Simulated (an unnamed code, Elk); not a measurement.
AgCl: Fourier components of the all-electron density

```xyz
2
Lattice="0.0000 2.7731 2.7731 2.7731 0.0000 2.7731 2.7731 2.7731 0.0000" Properties=species:S:1:pos:R:3 pbc="T T T"
Ag    2.7731    2.7731    2.7731
Cl    0.0000    0.0000    0.0000
```

Atoms are numbered in the order listed.

The cell is COD entry 9011666, as deposited and not checked against the literature; nothing was relaxed.

The calculation used DFT, PBE, all-electron APW+lo, Dirac cores, scalar-relativistic bands (Elk 11.2.3 with local patches).

Numerical set-up: a Γ-centred 9×9×9 k mesh, Fermi–Dirac smearing of 0.0136 eV, R·Kmax = 8 on the mean sphere radius, lmax = 10, no spin polarisation; local orbitals for empty d or f shells were added to the species files; the unnamed code's LAPW agrees with Elk's plain run of this crystal within 0.15 eV in the gap (where the two part, Elk's levels and gaps are left out).

|F| is in electrons for the cell listed above (2 atoms), for atoms at rest (no thermal factor, no anomalous dispersion); h k l refer to that cell's reciprocal vectors, one member of each set of equal d and |F|.

| h k l | count | d (Å) | sin θ/λ (1/Å) | F modulus (e) |
| --- | --- | --- | --- | --- |
| 1 0 0 | 8 | 3.2022 | 0.156 | 27.19 |
| 1 0 1 | 6 | 2.7732 | 0.180 | 51.95 |
| 1 0 -1 | 12 | 1.9609 | 0.255 | ? |
| 2 1 2 | 24 | 1.6723 | 0.299 | 22.89 |
| 0 2 0 | 8 | 1.6011 | 0.312 | 41.09 |
| 2 0 2 | 6 | 1.3866 | 0.361 | 38.10 |
| 1 3 1 | 24 | 1.2724 | 0.393 | 19.80 |
| 1 2 3 | 24 | 1.2402 | 0.403 | 35.75 |
| 3 3 2 | 24 | 1.1321 | 0.442 | 33.91 |
| 3 0 2 | 24 | 1.0674 | 0.468 | 17.67 |
| 3 0 0 | 8 | 1.0674 | 0.468 | 17.68 |
| 0 2 -2 | 12 | 0.9805 | 0.510 | 31.14 |
| 1 -2 2 | 48 | 0.9375 | 0.533 | 16.21 |
| 0 3 3 | 6 | 0.9244 | 0.541 | 30.07 |
| 1 4 1 | 24 | 0.9244 | 0.541 | 30.05 |
| 3 4 1 | 24 | 0.8769 | 0.570 | ? |
| 3 -1 -1 | 24 | 0.8458 | 0.591 | 15.17 |
| 2 -2 -2 | 24 | 0.8361 | 0.598 | 28.27 |
| 4 4 4 | 8 | 0.8005 | 0.625 | 27.50 |
| 5 3 3 | 24 | 0.7766 | 0.644 | 14.41 |
| 4 0 3 | 24 | 0.7766 | 0.644 | 14.42 |
| 2 -1 -3 | 24 | 0.7691 | 0.650 | 26.82 |
| 5 4 3 | 48 | 0.7412 | 0.675 | 26.19 |
| 4 5 4 | 24 | 0.7221 | 0.692 | 13.83 |
| 3 -2 2 | 48 | 0.7221 | 0.692 | 13.84 |
| 0 4 4 | 6 | 0.6933 | 0.721 | ? |
| 5 3 5 | 24 | 0.6776 | 0.738 | 13.37 |
| 4 3 -1 | 24 | 0.6726 | 0.743 | 24.55 |
| 5 1 0 | 24 | 0.6726 | 0.743 | 24.54 |
| 0 3 -3 | 12 | 0.6536 | 0.765 | 24.05 |

(1) Fill in the row 1 0 -1.

(2) Fill in the row 3 4 1.

(3) Fill in the row 0 4 4.

(4) What is F(000)?

## Answers

(1) |F| = 45.36 e.

(2) |F| = 29.12 e.

(3) |F| = 25.07 e.

(4) The number of electrons in the cell, 64.

Wall time of the runs with 2 atoms in the input: unnamed code, 11 s on one thread of Arm Neoverse V2. The hosts were shared with other jobs. The unnamed code was a development build.
